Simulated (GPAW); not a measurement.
Si:

```
CELL_PARAMETERS angstrom
-2.37137 2.37137 1.32927
2.37137 -2.37137 1.32927
2.37137 2.37137 -1.32927
ATOMIC_POSITIONS crystal
Si 0.50000 0.50000 0.00000
Si 0.25000 0.75000 0.50000
```

This isn't the form of Si at room conditions, which is diamond.

| Quantity | Value |
| --- | --- |
| Program | GPAW 26.7.0 |
| Task | single point |
| Functional | PBE |
| Potentials or basis | GPAW PAW data sets (gpaw-data 1.2.1) |
| Cutoff | 600 eV |
| Basis | pw |
| k mesh | 11 × 11 × 11 |
| Occupations | fermi-dirac, width 0.05 eV |
| Spin | no spin polarisation |

On this cell: pressure 3.7 GPa; largest force under 0.003 eV/Å; band gap on the k mesh none (metal or under the smearing width).

The same run follows on a disturbed copy (atoms moved at random, drawn with an rms of 0.05 Å):

```
Si
1.0
    -2.37137    2.37137    1.32927
     2.37137   -2.37137    1.32927
     2.37137    2.37137   -1.32927
Si
2
Cartesian
  -0.0111 -0.0319 1.3488
  2.3673 -0.0200 0.6909
```

What changes?

The energy (extrapolated to zero smearing) moves by +0.3 meV/atom; pressure 3.7 GPa; largest force 0.081 eV/Å; band gap on the k mesh none (metal or under the smearing width).

Forces on the atoms (eV/Å):
```
Si   0.042  0.069  0.005
Si  -0.042 -0.069 -0.005
```

Stress tensor (GPa, compression positive):
```
 4.43 -0.02  0.03
-0.02  4.21 -0.04
 0.03 -0.04  2.45
```

Cost: of two timed runs behind this (PBE single point; inputs of 2 atoms), the shorter took 31 s of wall time and the longer 2.6 min, on one thread of Arm Neoverse V1. The hosts were shared with other jobs.
